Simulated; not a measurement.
# GeS: a line through a two-coordinate scan

Method: DFT PBE+D3(BJ), scalar-relativistic, plane waves, PAW.

**1. The structure to begin with**

It takes space group Cmcm (No. 63, orthorhombic). The conventional cell has a = 3.832 Å, b = 10.615 Å, c = 3.820 Å, α = 90.00°, β = 90.00°, γ = 90.00°. Ge (site symmetry m2m) is surrounded by 5 S at 2.38 to 2.71 Å. Around S (site symmetry m2m) lie 5 Ge at 2.38 to 2.71 Å.

Structure file:

```
Ge S
1.0
     1.91590   -5.30763    0.00000
     1.91590    5.30763    0.00000
     0.00000    0.00000    3.81993
Ge S
2 2
Cartesian
  1.9159 -3.9183 0.9550
  1.9159 3.9183 2.8649
  1.9159 -1.5339 0.9550
  1.9159 1.5339 2.8649
```

It goes back to a database entry, which need not be the stable form.

This cell was relaxed beforehand with the same method: volume 19.42 Å³/atom, gap on the mesh 0.35 eV.

**2. Plan of the line**

The energy is mapped over two normal modes frozen in (zone-centre modes of the cell shown).

- amplitude of mode 1 (131i cm⁻¹), largest displacement: 9 values from −0.288 to 0.288 Å
- amplitude of mode 2 (114i cm⁻¹), largest displacement: 9 values from −0.290 to 0.290 Å

Nothing else is relaxed (the cell and all other modes fixed). Energies count from the relaxed high-symmetry cell. Points are written as (first, second).

The modes come from a phonon run on the reference cell, made beforehand.

Displacement patterns for an amplitude of 1 (Å):

| atom | x1 | y1 | z1 | x2 | y2 | z2 |
| --- | --- | --- | --- | --- | --- | --- |
| Ge1 | 0.000 | 0.000 | -0.441 | -0.441 | 0.000 | 0.000 |
| Ge2 | 0.000 | 0.000 | -0.441 | -0.441 | 0.000 | 0.000 |
| S3 | 0.000 | 0.000 | 1.000 | 1.000 | 0.000 | 0.000 |
| S4 | 0.000 | 0.000 | 1.000 | 1.000 | 0.000 | 0.000 |

**3. Point (−0.288 Å, −0.217 Å)**

input.yaml

```yaml
crystal:
  lattice:
    - [1.915895348, -5.3076301993, 0.0]
    - [1.915895348, 5.3076301993, 0.0]
    - [0.0, 0.0, 3.8199301994]
  atoms:
    - { symbol: Ge, position: [0.8941727598, 0.1559384574, 0.2832800932] }
    - { symbol: Ge, position: [0.1559384574, 0.8941727598, 0.7832800932] }
    - { symbol: S, position: [0.5877333983, 0.2987426557, 0.1746059522] }
    - { symbol: S, position: [0.2987426557, 0.5877333983, 0.6746059522] }
basis:
  ecutwfc: 420
kpoints:
  mp_grid: { grid: [10, 10, 10] }
hamiltonian:
  xc: pbe
  dispersion: d3bj
scf:
  occupations: { method: gaussian, width: 0.03 }
output:
  forces: true
  stress: true
  eigenvalues: true
```

Run with:

```
> dft run input.yaml --threads 2 --pin off --max-ram 4096MiB --backend cpu --events-out ev --progress --plain --runs-dir out
```

What time and memory should one allow on 2 threads of Arm Neoverse N1, shared host?

About 44 s, with a peak of 0.65 GiB.
